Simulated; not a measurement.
# One structure, 3 elements: ZnO, ZnS, ZnSe

Plane-wave DFT with scalar-relativistic PAW potentials, cutoff 420 eV, Γ-centred meshes chosen by cell and gap, Gaussian smearing with energies taken to zero width. Every cell was relaxed (cell and atoms) in a run of its own, within the symmetry of its start. Functional: PBEsol.

All members share space group F-43m and the same sites; only the element on one set of sites changes (O, S, Se). Members needn't be the stable form of their composition. Energies over the elements, where given, are against the elements' standard states in the same functional (H₂, N₂, O₂ and halogens uncorrected, Hg as a solid). The first member:

Space group F-43m (No. 216). a = 4.549 Å, b = 4.549 Å, c = 4.549 Å, α = 90.00°, β = 90.00°, γ = 90.00°
```tsv
atom	site	symmetry	x	y	z
Zn	4a	-43m	0.0000	0.0000	0.0000
O	4c	-43m	0.2500	0.2500	0.2500
```

```csv
compound,V (Å³/atom),a (Å),gap on mesh (eV),energy over elements (eV/atom)
ZnO,11.77,4.549,0.60,-1.464
ZnSe,22.35,5.633,1.24,-0.671
```

Task: Predict the member with S.

Result: V (Å³/atom) 19.21, a (Å) 5.356, gap on mesh (eV) 2.09, energy over elements (eV/atom) -0.822. Interpolating linearly in period between O and Se would give 17.06 Å³/atom (11.2 % too small) and a gap of 0.92 eV, with -1.068 eV/atom over the elements. Over the whole series the volume grows at each step down the group; the gap has no steady trend; binding against the elements weakens. Less electronegative, larger anions gain less from charge transfer and lattice energy, in line with the weaker binding.

Time and hardware: 7 timed runs behind this (inputs of 2 to 32 atoms) needed 0.83 to 26 s of wall time each (median 4.3 s), on 1 to 8 threads of AMD EPYC 9R45 (Zen 5) or Arm Neoverse V2 (where recorded). Launch command of the longest: `dft run input.yaml --threads 1 --pin off --max-ram 1331MiB --backend cpu --events-out ev --progress --plain --runs-dir out`. Some hosts were shared, so the times are rough. The program was a development build.
